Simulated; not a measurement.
## Electric field gradients in Ti₅Si₃

The cell is a Materials Project structure (computed, not necessarily an observed phase) whose atoms were relaxed with PBE, the cell held.

Space group P6_3/mcm (No. 193); a = 7.4471, c = 5.1150 Å, γ = 120.00°.

```
site  Wyckoff  site symmetry       x       y       z
 Ti1       4d            3.2  0.3333  0.6667  0.0000
 Ti5       6g            m2m  0.2498  0.0000  0.2500
  Si       6g            m2m  0.6078  0.0000  0.2500
```

One atom of each set is listed.

Level of theory: DFT, r2SCAN, plane waves and PAW (field gradients read without the response of the frozen cores, which leaves them typically 4 to 6 % off), scalar-relativistic, 500 eV cutoff, Γ-centred 5×5×7 k-points, Fermi–Dirac smearing 0.05 eV.

C_Q = eQV_zz/h, which is 24.18 MHz for Q = 1 b and V_zz = 10²¹ V/m²; η = (V_xx − V_yy)/V_zz.

⁴⁹Ti: I = 7/2, Q = 247.0 mb. Q values from Pyykkö, Mol. Phys. 116, 1328 (2018).

```csv
site,atoms,first shell,V_zz (10²¹ V/m²),η,C_Q (MHz)
Ti1,4,"8 Ti at 2.56–3.12 Å, 6 Si at 2.63 Å",-0.91,0.00,-5.46
Ti5,6,"5 Si at 2.56–2.77 Å, 10 Ti at 3.12–3.22 Å",-3.46,0.27,-20.6
Si,6,"9 Ti at 2.56–2.77 Å, 2 Si at 3.02 Å",3.12,0.68,–
```

An axis of threefold or higher order runs through Ti1, so V_zz lies along it and η is zero.

Si has no stable isotope with a ground-state quadrupole moment in the table, so no C_Q is given.

With no gap above 0.1 eV, as in a metal, the gradients converge slowly in k; expect changes of a tenth or more on a denser mesh.

The run took 1.7 min of wall time (1.7 min of CPU time) and 1.4 GiB at its peak, on 1 thread of Intel Xeon Platinum 8259CL CPU @ 2.50GHz (Skylake/Cascade Lake) (x86_64; 16 cores open to the job, memory cap 3.0 GiB, no GPU), a shared host with a load of 0.7 a core.
